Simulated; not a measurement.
**Sb: the effect of functional**

Crystal: Sb.

```
Sb
1.0
     3.33202    0.00000    0.00000
    -1.66601    2.88561    0.00000
     0.00000    0.00000    5.43345
Sb
2
Direct
  0.66667 0.33333 0.75000
  0.33333 0.66667 0.25000
```

This isn't the form of Sb at room conditions, which is rhombohedral.

The cell isn't the ideal one: volume scaled by 0.98.

Alike in all runs:

* Program: an electronic-structure code
* Task: single point
* Potentials or basis: all-electron LAPW, scalar-relativistic
* Basis error allowed: 0.001 eV/atom
* k mesh: 9 × 9 × 5
* Occupations: fermi-dirac, width 0.05 eV
* Spin: no spin polarisation

**Question.** One run gave: pressure -0.3 GPa. Which functional did it use?
A. r2SCAN
B. PBEsol
C. LDA

**Answer.** B.

| functional | cutoff | pressure (GPa) |
| --- | --- | --- |
| LDA | 160 eV (chosen from the basis error) | -1.5 |
| PBEsol | 159 eV (chosen from the basis error) | -0.3 |
| r2SCAN | 159 eV (chosen from the basis error) | 2.0 |

Runs at the PBE level aren't shown here.

Time and hardware: 3 timed runs behind this (inputs of 2 atoms) took 4.6 to 5.9 s of wall time each, on one thread of Intel Xeon Platinum 8488C (Sapphire Rapids). The hosts were shared, and the program was a development build.
